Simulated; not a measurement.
HgS under changes of volume

One of the cells (25.047 Å³/atom); the others are scaled copies at fixed shape and fractional positions:

```xyz
2
Lattice="0.0000 2.9259 2.9259 2.9259 0.0000 2.9259 2.9259 2.9259 0.0000" Properties=species:S:1:pos:R:3 pbc="T T T"
Hg    0.0000    0.0000    0.0000
S     4.3888    4.3888    4.3888
```

Measurements of this composition are mostly on another form, of space group No. 152.

* Program: an electronic-structure code
* Functional: RPBE
* Dispersion: D3(BJ)
* Potentials or basis: built-in PAW
* Cutoff: 420 eV (not typed: the program's choice for these potentials)
* k mesh: 8 × 8 × 8
* Occupations: fermi-dirac, width 0.05 eV
* Spin: no spin polarisation

```tsv
volume (Å³/atom)	energy over the lowest point (meV/atom)	pressure (GPa)
23.544	0.88	1.0
24.045	0.00	-0.4
24.546	3.47	-1.7
25.047	10.79	-2.9
25.548	21.54	-3.9
26.049	35.33	-4.9
26.550	?	?
```

What does the run at 26.550 Å³/atom give?

Energy over the lowest point 51.79 meV/atom; pressure -5.7 GPa.

Worked out: A Birch-Murnaghan fit of order 3 (a polynomial in V^(-2/3)) to the other rows has its minimum at 23.89 Å³/atom with B0 = V·E''(V) = 69 GPa and B' = 4.7. It gives 51.82 meV/atom at 26.550 Å³/atom, against the run's 51.79, and -dE/dV = -5.7 GPa, against -5.7.

Energies are extrapolated to zero smearing.

Caveats: pairwise dispersion overbinds metals, which lowers pressure and volume; the PAW data sets come from PBE, with cores solved anew for the run's functional, which leaves a small shift of forces and pressure.

Time and hardware: 7 timed runs behind this (RPBE+D3(BJ) single point; inputs of 2 atoms) took 0.64 to 0.86 s of wall time each (median 0.67 s), on 2 threads of Intel Xeon Platinum 8581C (Emerald Rapids). Launch command: `dft run input.yaml --threads 2 --pin off --max-ram 5120MiB --backend cpu --events-out ev --progress --plain --runs-dir out`. The hosts were shared, so the times are rough. The program was a development build.
